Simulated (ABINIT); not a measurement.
The system is BW.

```xyz
4
Lattice="1.5809 -4.2411 0.0000 1.5809 4.2411 0.0000 0.0000 0.0000 3.0951" Properties=species:S:1:pos:R:3 pbc="T T T"
W     1.5809    3.0145    0.7738
W     1.5809   -3.0145    2.3213
B     1.5809    0.5176    0.7738
B     1.5809   -0.5176    2.3213
```

The cell comes from a database or a generator and needn't be the stable form of this composition.

```yaml
Program: ABINIT 10.8.3 (patched build)
Task: relaxation of cell and atoms
Functional: LDA
Potentials_or_basis: JTH PAW LDA v2.0
Cutoff: 435 eV
k_mesh: 7 × 7 × 7
Occupations: fermi-dirac, width 0.05 eV
Spin: no spin polarisation
```

At the start: pressure -9.7 GPa; volume 10.38 Å³/atom.

Where does the relaxation end?

Over 12 steps the energy falls by 8.9 meV/atom and the volume is 10.10 Å³/atom (-2.7 %); space group Cmcm (No. 63, to 0.05 Å).

Step by step:
```tsv
step	energy change (eV)	largest force (eV/Å)	pressure (GPa)	volume (Å³)
1	0.0000	0.0853	-9.65	41.50
2	-0.0346	0.1439	0.91	40.29
3	-0.0352	0.0889	0.02	40.38
4	-0.0355	0.0296	-0.18	40.40
5	-0.0356	0.0236	-0.07	40.39
6	-0.0356	0.0186	0.00	40.38
7	-0.0356	0.0088	0.06	40.37
8	-0.0356	0.0049	0.05	40.38
9	-0.0356	0.0016	0.01	40.38
10	-0.0356	0.0004	0.00	40.38
11	-0.0356	0.0000	0.00	40.38
12	-0.0356	0.0000	0.00	40.38
```

Final structure:
```
CELL_PARAMETERS angstrom
1.56876 -4.20598 0.00000
1.56876 4.20598 0.00000
0.00000 0.00000 3.05998
ATOMIC_POSITIONS crystal
W 0.14520 0.85480 0.25000
W 0.85480 0.14520 0.75000
B 0.43937 0.56063 0.25000
B 0.56063 0.43937 0.75000
```

Timing: the LDA cell relaxation behind this (4 atoms in its input) took 5.7 min (wall time) on one thread of Intel Xeon 6975P-C (Granite Rapids). Command: `abinit run.abi > log 2>&1`. The host was shared with other jobs, which can slow a run.
